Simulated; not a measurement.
## What DFT gives for Sr$_{2}$RuO$_{4}$

```yaml
crystal:
  lattice:
    - [0.00000, 3.90079, 0.00000]
    - [3.90079, 0.00000, 0.00000]
    - [1.95040, 1.95040, -6.41899]
  atoms:
    - { symbol: Sr, position: [0.35260, 0.35260, 0.29480] }
    - { symbol: Sr, position: [0.64740, 0.64740, 0.70520] }
    - { symbol: Ru, position: [0.00000, 0.00000, 0.00000] }
    - { symbol: O, position: [0.50000, 0.00000, 0.00000] }
    - { symbol: O, position: [0.00000, 0.50000, 0.00000] }
    - { symbol: O, position: [0.16250, 0.16250, 0.67500] }
    - { symbol: O, position: [0.83750, 0.83750, 0.32500] }
```

The numbers come from plane-wave PAW DFT: PBE, no spin polarisation, 420 eV, 9×9×9 Γ-centred k points, fermi-dirac occupations (width 0.1 eV). Nothing was relaxed.

Q: What does the stress say?

A: The pressure is -0.9 GPa (compression positive), so with the atoms held at these fractions the cell would first shrink. The principal stresses -1.4, -1.4, -0.1 GPa differ, so its shape would change too.

Q: Describe some of the short contacts.

A: Ru–O at 1.95 Å: least valence density 0.84 e/Å³ and ELF 0.20 there. Sr–O at 2.44 Å: least valence density 0.28 e/Å³ and ELF 0.09 there. Both are smooth PAW fields, read partly inside the augmentation spheres.

Q: Is there a gap?

A: It is a metal, with about 3.9 states/eV a cell as the mean within 0.25 eV of the Fermi level, mostly Ru d (59 %) and O p (36 %).

Q: Which element gives electrons and which takes them?

A: Bader charges in e: Sr +1.56, Ru +1.68, O -1.30 to -1.10. In the mean Ru gives up most and O takes most.

Origin: a database entry at a rescaled volume. 

Timing: the run behind this (7 atoms in its input) needed 58 s of wall time on one thread (processor not recorded). The program was a development build.
